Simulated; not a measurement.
Free-standing chains of the atoms of SnAs, named by their start (strip: triangular double chain, ladder: square double chain); atoms and period are relaxed, and energies count from relaxed bulk SnAs (Fm-3m, 23.31 Å³/atom, gap on the mesh 0.00 eV).

The calculation used an electronic-structure code, DFT PBEsol, scalar-relativistic, plane waves, PAW.

Cutoff 420 eV, Gaussian smearing of 0.05 eV, energies at zero smearing, symmetry of each start kept, collinear spin where a moment is listed.

```csv
start,atoms,k mesh,excess energy (eV per host atom),period (Å),highest filled level or Fermi level under vacuum (eV),size of the moment (μB per cell)
linear chain,2,1×1×13,1.354,5.002,5.13,0.07
dimerised chain,2,1×1×13,1.354,5.002,5.13,0.07
zigzag chain,2,1×1×14,1.080,4.092,-,0.00
ladder chain,4,1×1×13,0.738,5.132,4.98,0.00
strip chain,2,1×1×24,0.922,3.036,4.40,0.00
```

Zero in every row: gap on the mesh (eV).

Each run keeps its start's symmetry and one magnetic start, so lower states can exist. Rows stand on unlike meshes and boxes, so starts that end alike can differ by a few hundredths of an eV per atom.

Cost: 5 runs of about 13 core-minutes in all, on Arm Neoverse V2 (shared hosts).